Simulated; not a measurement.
**TiS: enthalpy against pressure**

TiS, P-6m2, a = 3.221 Å, c = 3.185 Å. The structure is a Materials Project entry; whether it is the stable form wasn't checked. The program: PBEsol, PAW, 420 eV, Γ-centred 15×15×14 mesh on 2 atoms, Gaussian smearing 0.10 eV; no spin polarisation. Cell and atoms are relaxed at each pressure, and no other structure is tried, so the rows at high pressure may lie past a change of phase. y is the enthalpy over the state at zero pressure; there V0 = 14.306 Å³/atom. The pressures are the targets, met within 0.04 GPa.

| P (GPa) | y (eV/atom) |
| --- | --- |
| -2.0 | -0.1798 |
| 0.0 | 0.0000 |
| 2.0 | 0.1774 |
| 5.0 | 0.4396 |
| 10.0 | ? |
| 20.0 | 1.6900 |
| 40.0 | 3.2390 |

Q: Fit y = c1 P + c2 P² + c3 P³ to the other rows, say what c1 and c2 mean, and predict the missing value.

A: Least squares on the rows shown. y = 0.089249 P − 0.00026816 P² + 1.5326×10⁻⁶ P³. Since dH/dP = V, c1 is V0: 0.089249 eV/GPa × 160.2 = 14.298 Å³ against 14.306; c2 = −V0/(2B0) gives B0 = 166 GPa, where a Birch–Murnaghan fit to the volumes of the same runs (not shown) gives 155 GPa: a cubic over this range folds the higher terms into c2. At P = 10.0 the fit asked for gives 0.8672 eV/atom. The run gave 0.8668 eV/atom, so the fit is 0.0004 eV/atom too high, a small miss on the scale of the series.

The mesh isn't the same in all rows (15×15×14, 18×18×14).

Timing: 7 of the runs behind this (inputs of 2 atoms) took 31 to 49 s of wall time each (median 32 s), on one thread (processor not recorded). For example: PBEsol cell relaxation, 37 s. The program was a development build.
